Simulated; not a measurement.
Runs of the program on Al3Cu. It takes space group P4/mmm (No. 123, tetragonal). Conventional cell: a = 2.778 Å, b = 2.778 Å, c = 7.513 Å, α = 90.00°, β = 90.00°, γ = 90.00°. Around Cu (site symmetry 4/mmm) lie 8 Al at 2.60 Å and 4 Cu at 2.78 Å. Around Al (site symmetry 4mm) lie 4 Cu at 2.60 Å and 8 Al at 2.78 to 2.85 Å. Around Al (site symmetry 4/mmm) lie 12 Al at 2.78 to 2.85 Å. The cell comes from a database or a generator and needn't be the stable form of this composition.

```csv
task,level,cutoff (eV),basis error allowed,pressure (GPa),largest force (eV/Å)
band structure,PBEsol,223,0.002 eV/atom,1.0,0.21
single point,PBEsol,242,0.001 eV/atom,1.0,0.21
band structure,LDA,224,0.002 eV/atom,-2.0,0.32
band structure,r2SCAN,223,0.002 eV/atom,0.7,(a)
```

Alike in all rows: potentials or basis all-electron LAPW, scalar-relativistic; no spin polarisation; cell as given; k mesh 10 × 10 × 4; smearing fermi-dirac 0.05 eV.

Task: Fill in the values left out.

Result: (a) 0.15.

Not every run made on this cell is shown here.

Wall times with 4 atoms in the input: LDA band structure, 14 s; PBEsol band structure, 15 s; r2SCAN band structure, 16 s; PBEsol single point, 20 s. They ran on 2 threads of Arm Neoverse V1 or Arm Neoverse V2. The times give a sense of scale, and aren't a controlled comparison. The hosts were shared, and the program was a development build.
